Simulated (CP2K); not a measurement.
This CP2K 2026.2 run on CdNi3N needs a look.

The input cdni3n_scf.inp:

```
&GLOBAL
  PROJECT cdni3n_scf
  RUN_TYPE ENERGY_FORCE
  PRINT_LEVEL LOW
&END GLOBAL
&FORCE_EVAL
  METHOD QS
  STRESS_TENSOR ANALYTICAL
  &DFT
    BASIS_SET_FILE_NAME BASIS_MOLOPT_UZH
    BASIS_SET_FILE_NAME BASIS_MOLOPT
    POTENTIAL_FILE_NAME POTENTIAL_UZH
    UKS T
    MULTIPLICITY 4
    PLUS_U_METHOD MULLIKEN
    &MGRID
      CUTOFF 600
      REL_CUTOFF 60
      NGRIDS 5
    &END MGRID
    &QS
      METHOD GPW
      EPS_DEFAULT 1.0E-10
    &END QS
    &KPOINTS
      SCHEME MONKHORST-PACK 5 5 5
      GAMMA_CENTERED T
      SYMMETRY T
      SYMMETRY_BACKEND SPGLIB
    &END KPOINTS
    &SCF
      SCF_GUESS ATOMIC
      EPS_SCF 1.0E-6
      MAX_SCF 50
      ADDED_MOS 25 28
      CHOLESKY OFF
      EPS_EIGVAL 1.0E-7
      &DIAGONALIZATION ON
        ALGORITHM STANDARD
      &END DIAGONALIZATION
      &MIXING ON
        METHOD PULAY_MIXING
        ALPHA 0.4
        BETA 1.5
        NBUFFER 6
      &END MIXING
      &SMEAR ON
        METHOD FERMI_DIRAC
        ELECTRONIC_TEMPERATURE [K] 1160.452
      &END SMEAR
    &END SCF
    &XC
      &XC_FUNCTIONAL PBE
      &END XC_FUNCTIONAL
    &END XC
    &PRINT
      &KPOINTS ON
      &END KPOINTS
      &MULLIKEN ON
      &END MULLIKEN
      &MO ON
        ENERGIES T
        OCCUPATION_NUMBERS T
        &EACH
          QS_SCF 0
        &END EACH
        ADD_LAST NUMERIC
      &END MO
      &LOWDIN ON
      &END LOWDIN
      &HIRSHFELD ON
        SHAPE_FUNCTION DENSITY
      &END HIRSHFELD
    &END PRINT
  &END DFT
  &SUBSYS
    &CELL
      A 3.8483000000 0.0000000000 0.0000000000
      B 0.0000000000 3.8483000000 0.0000000000
      C 0.0000000000 0.0000000000 3.8483000000
      PERIODIC XYZ
    &END CELL
    &COORD
      Cd  0.0000000000 0.0000000000 0.0000000000
      Ni  1.9241500000 1.9241500000 0.0000000000
      Ni  1.9241500000 0.0000000000 1.9241500000
      Ni  0.0000000000 1.9241500000 1.9241500000
      N   1.9241500000 1.9241500000 1.9241500000
    &END COORD
    &KIND Cd
      BASIS_SET DZVP-MOLOPT-PBE-GTH-q12
      POTENTIAL GTH-PBE-q12
      &DFT_PLUS_U
        L 3
        U_MINUS_J [eV] 5
      &END DFT_PLUS_U
    &END KIND
    &KIND Ni
      BASIS_SET DZVP-MOLOPT-SR-GTH-q18
      POTENTIAL GTH-PBE-q18
      POTENTIAL_FILE_NAME GTH_POTENTIALS
      MAGNETIZATION 1.0
    &END KIND
    &KIND N
      BASIS_SET DZVP-MOLOPT-PBE-GTH-q5
      POTENTIAL GTH-PBE-q5
    &END KIND
    &PRINT
      &ATOMIC_COORDINATES ON
      &END ATOMIC_COORDINATES
      &CELL ON
      &END CELL
    &END PRINT
  &END SUBSYS
  &PRINT
    &FORCES ON
    &END FORCES
    &STRESS_TENSOR ON
    &END STRESS_TENSOR
  &END PRINT
&END FORCE_EVAL
```

Potentials or basis: POTENTIAL_UZH Cd GTH-PBE-q12, N GTH-PBE-q5; GTH_POTENTIALS Ni GTH-PBE-q18; DZVP-MOLOPT-PBE-GTH, DZVP-MOLOPT-SR-GTH basis.

Launch:

```bash
$ OMP_NUM_THREADS=1 cp2k.psmp -i cdni3n_scf.inp -o cdni3n_scf.out
```

cdni3n_scf.out:

```text

 CP2K| version string:                                       CP2K version 2026.2
 CP2K| Input file name                                            cdni3n_scf.inp

 GLOBAL| Force Environment number                                              1
 GLOBAL| Basis set file name                                    BASIS_MOLOPT_UZH
 GLOBAL| Potential file name                                       POTENTIAL_UZH
 GLOBAL| MM Potential file name                                     MM_POTENTIAL
 GLOBAL| Coordinate file name                                      __STD_INPUT__
 GLOBAL| Method name                                                        CP2K
 GLOBAL| Project name                                                 cdni3n_scf
 GLOBAL| Run type                                                   ENERGY_FORCE
 GLOBAL| FFT library                                                       FFTW3
 GLOBAL| Diagonalization library                                       ScaLAPACK
 GLOBAL| Cholesky decomposition library                                ScaLAPACK
 GLOBAL| DGEMM library                                                      BLAS
 GLOBAL| Direct generalized diagonalization requested                          F
[... 278 lines left out ...]

 ENERGY| Total FORCE_EVAL ( QS ) energy [hartree]           -563.956413900676921

 FORCES| Atomic forces [hartree/bohr]
 FORCES|   Atom     x               y               z               |f|
 FORCES|      1  3.26446046E-07  2.36637150E-08  2.53583449E-07   4.14042942E-07
 FORCES|      2 -5.81683707E-07 -2.33839915E-08 -4.23987055E-06   4.27965011E-06
 FORCES|      3 -5.74680740E-07 -4.27833847E-07 -4.30798186E-07   8.35994516E-07
 FORCES|      4 -5.59713699E-06 -1.96630580E-08 -4.22191022E-07   5.61307174E-06
 FORCES|      5 -3.00870661E-04 -2.57682886E-05 -2.23580132E-04   3.75732930E-04
 FORCES| Sum    -3.07297716E-04 -2.62155057E-05 -2.28419408E-04
 FORCES| Total atomic force                                       3.83789741E-04

 STRESS| Analytical stress tensor [bar]
 STRESS|                        x                   y                   z
 STRESS|      x        3.23546531162E+04   1.60129924565E-02   1.60199400323E-02
 STRESS|      y        1.60129924565E-02   3.23535933587E+04   1.60276627022E-02
 STRESS|      z        1.60199400323E-02   1.60276627022E-02   3.23558076508E+04
 STRESS| 1/3 Trace                                             3.23546847086E+04
 STRESS| Determinant                                           3.38697129240E+13

[... 1 line left out ...]
 STRESS|                        1                   2                   3
[... 1 line left out ...]
 STRESS|      x          -0.014995209501      0.999789947338      0.013971574504
 STRESS|      y           0.999862160631      0.014893757648      0.007337283032
 STRESS|      z          -0.007127652572     -0.014079672768      0.999875471938
```

Q: Diagnose the run.

A: The calculation finished and met its thresholds. The input holds a flaw that was put in on purpose: a Hubbard U on a shell that makes no sense for the element (hubbard = {"Cd": {"shell": "f", "U": 5}}; u_method = MULLIKEN). The program doesn't stop on it, so the numbers can't be trusted though the run ends normally.

Run time: the PBE+U single point behind this (5 atoms in its input) took 5.3 min on one thread of Intel Xeon Platinum 8259CL (Skylake/Cascade Lake). The host was shared with other jobs.
